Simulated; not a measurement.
**Epitaxial strain in Si₂W: moduli and critical thickness**

All numbers below come from DFT r2SCAN, scalar-relativistic, plane waves, PAW. Settings: 500 eV cutoff, 12×12×6 k-mesh, Gaussian smearing of 0.10 eV, no spin polarisation.

Reference structure (relaxed):

```yaml
crystal:
  lattice:
    - [3.21129, 0.00000, 0.00000]
    - [0.00000, 3.21129, 0.00000]
    - [0.00000, 0.00000, 7.80462]
  atoms:
    - { symbol: Si, position: [0.00000, 0.00000, 0.33482] }
    - { symbol: Si, position: [0.50000, 0.50000, 0.16518] }
    - { symbol: Si, position: [0.50000, 0.50000, 0.83482] }
    - { symbol: Si, position: [0.00000, 0.00000, 0.66518] }
    - { symbol: W, position: [0.00000, 0.00000, 0.00000] }
    - { symbol: W, position: [0.50000, 0.50000, 0.50000] }
```

The a-b plane is strained alike in both directions, as on a substrate, while c and the atoms relax within the symmetry that the strain leaves. Stress is positive in compression; energies are free energies at the smearing used, per atom. In a metal the modulus and the response of c depend on the k mesh and the smearing, and in simple metals such as Al they can be off by tens of per cent.

Spin–orbit coupling is left out, which can shift energies with elements as heavy as these.

```csv
strain (%),c (Å),σ in plane (GPa),ΔE (meV/atom)
-4.5,7.9549,28.50,99.94
-3.0,7.8975,18.01,43.05
-1.5,7.8477,8.52,10.43
+0.0,7.8046,0.01,0.00
+1.5,7.7673,-7.52,9.71
+3.0,7.7344,-14.10,37.49
+4.5,7.7052,-19.78,81.35
```

Problem. Get the biaxial modulus twice, from the stresses and from the energies of the innermost pair.

Solution. From stress: M = −Δσ/Δε = (8.52 − (-7.52)) / 0.030 = 535 GPa. Two in-plane directions each store σε/2, so the energy density is Mε²: M = (mean ΔE)/(V ε²) = 10.07 meV / (13.414 Å³ × 0.015²) × 0.16022 GPa Å³/meV = 535 GPa. The two agree.

Problem. How well does Mε², with M from the stresses, predict the outermost points?

Solution. 90.6 meV predicted against 99.9 computed at -4.5 %; 90.6 meV predicted against 81.4 computed at +4.5 %. Compression costs more than stretching, the usual sign of bonds that stiffen as they shorten.

Problem. How does c respond, and up to what thickness can a film with 1 % or 2 % misfit stay coherent on a thick substrate?

Solution. c answers with ε_c = −0.34 ε. In an isotropic solid that ratio is 2ν/(1 − ν), so ν = r/(2 + r) = 0.15. A film of thickness h stores Mε²h per area, 53.5 mJ/m² per nm at 1 %. The Matthews–Blakeslee balance for pure edge misfit dislocations, h = b/(8πf(1 + ν)) × (ln(h/b) + 1), with b taken as the in-plane vector a = 3.21 Å, solved by iteration, gives 3.9 nm at f = 1 % and 1.4 nm at 2 %. This is an isotropic estimate in which the moduli cancel; the real Burgers vector, glide system, anisotropy and slow kinetics can shift it by a factor of a few, mostly upward.

Wall times with 6 atoms in the input, where recorded: r2SCAN single point, 14 s; r2SCAN cell relaxation (6 runs), 58 to 74 s each. They ran on one thread of Intel Xeon 6975P-C (Granite Rapids). Launch command: `dft run input.yaml --threads 1 --pin off --max-ram 2560MiB --backend cpu --events-out ev --progress --plain --runs-dir out`. Each time covers all that its run computed. The hosts were shared, and the program was a development build.
